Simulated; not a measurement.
# TlCl: strain and displacement

```
Tl Cl
1.0
     3.83400    0.00000    0.00000
     0.00000    3.83400    0.00000
     0.00000    0.00000    3.83400
Tl Cl
1 1
Direct
  0.00000 0.00000 0.00000
  0.50000 0.50000 0.50000
```

Atoms are numbered in the order listed.

The cell is COD entry 9008794, as deposited and not checked against the literature; nothing was relaxed. It is an old determination, and later ones may differ.

No spin–orbit coupling, which matters for the heavy atoms here.

Method: DFT, PBE, all-electron LAPW, scalar-relativistic.

Settings: a Γ-centred 8×8×8 k mesh, Fermi–Dirac smearing of 0.02 eV, basis error target 0.5 meV/atom, no spin polarisation.

The unchanged cell is at 1.29 GPa.

x, y and z are the Cartesian axes of the cell as listed; fractional coordinates follow a strain, and an engineering shear is twice the off-diagonal strain component.

One change gave: energy change +3 meV/atom; stress change (xx, yy, zz, yz, xz, xy) 0.38, 0.38, -0.81, 0.00, 0.00, 0.00 GPa, compression positive; gap on the k mesh 2.08 → 1.92 eV. Which change was it?
A. atom 2 (Cl) moved by (0.0500, 0.0000, 0.0000) Å
B. z strained by +3 % at fixed volume
C. z strained by -2 % at fixed volume

B. For z strained by -2 % at fixed volume: energy change +1 meV/atom; stress change (xx, yy, zz, yz, xz, xy) -0.28, -0.28, 0.55, 0.00, 0.00, 0.00 GPa, compression positive; gap on the k mesh 2.08 → 1.93 eV. For atom 2 (Cl) moved by (0.0500, 0.0000, 0.0000) Å: energy change under 1 meV/atom; stress change (xx, yy, zz, yz, xz, xy) 0.02, 0.01, 0.01, 0.00, 0.00, 0.00 GPa, compression positive; change of the force on Cl2 (-0.013, 0.000, 0.000) eV/Å; gap on the k mesh 2.08 → 2.08 eV.

Time and hardware: 4 timed runs behind this (inputs of 2 atoms) needed 7.1 to 36 s of wall time each, on one thread (processor not recorded). Launch command: `dft run input.yaml --threads 1 --pin off --max-ram 2048MiB --backend cpu --events-out ev --progress --plain --runs-dir out`. The program was a development build.
